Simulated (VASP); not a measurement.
Wanted: the native input for a VASP 6.6.1 run.

- Task: electric field gradients
- Functional: PBEsol
- Potentials or basis: VASP PAW PBE potentials, release 64 (Na_pv, Ta_pv, O)
- Cutoff: 520 eV
- k mesh: 4 × 3 × 4
- Occupations: fermi-dirac, width 0.02 eV
- Spin: no spin polarisation
- Further INCAR settings: ALGO = Normal; EDIFF = 1e-07

The structure of NaTaO3 lies in POSCAR:

```
NaTaO3
1.0
    5.5212000000      0.0000000000      0.0000000000
    0.0000000000      7.7890000000      0.0000000000
    0.0000000000      0.0000000000      5.4768000000
Na Ta O
4 4 12
Direct
    0.5180000000      0.2500000000      0.0023000000
    0.4820000000      0.7500000000      0.9977000000
    0.9820000000      0.7500000000      0.5023000000
    0.0180000000      0.2500000000      0.4977000000
    0.0000000000      0.0000000000      0.0000000000
    0.0000000000      0.5000000000      0.0000000000
    0.5000000000      0.0000000000      0.5000000000
    0.5000000000      0.5000000000      0.5000000000
    0.9899000000      0.2500000000      0.9384000000
    0.0101000000      0.7500000000      0.0616000000
    0.5101000000      0.7500000000      0.4384000000
    0.4899000000      0.2500000000      0.5616000000
    0.2845000000      0.0310000000      0.2143000000
    0.7155000000      0.5310000000      0.7857000000
    0.2155000000      0.9690000000      0.7143000000
    0.7845000000      0.4690000000      0.2857000000
    0.7155000000      0.9690000000      0.7857000000
    0.2845000000      0.4690000000      0.2143000000
    0.7845000000      0.0310000000      0.2857000000
    0.2155000000      0.5310000000      0.7143000000
```

One way to write it, as run:

INCAR

```
SYSTEM = NaTaO3
  PREC = Accurate
  ENCUT = 520
  EDIFF = 1E-7
  ISMEAR = -1
  SIGMA = 0.02
  LREAL = .False.
  LASPH = .True.
  NELM = 100
  ALGO = Normal
  ISIF = 2
  LWAVE = .False.
  LCHARG = .False.
  GGA = PS
  LEFG = .True.
```

KPOINTS

```
regular mesh
0
Gamma
  4 3 4
  0 0 0
```

Potentials or basis: VASP PAW PBE potentials, release 64 (Na_pv, Ta_pv, O).

Command:

```bash
$ cat potpaw_PBE.64/Na_pv/POTCAR potpaw_PBE.64/Ta_pv/POTCAR potpaw_PBE.64/O/POTCAR > POTCAR
$ mpirun -np 1 vasp_std > vasp.out
```

It gave:

```yaml
Pressure: 1.2 GPa
Largest_force: 0.091 eV/Å
Band_gap_on_the_k_mesh: 2.60 eV, direct
```

Caveat: the PAW data sets were made with another functional, which shifts forces and pressure a little; spin-orbit coupling is left out, which moves the levels of the heavy elements; an odd mesh through Γ misses points on the zone boundary, where band edges often lie.

It took 13 min on 1 thread of Intel(R) Xeon(R) Platinum 8559C (Emerald Rapids), with other jobs on the host, peak memory 0.45 GiB.
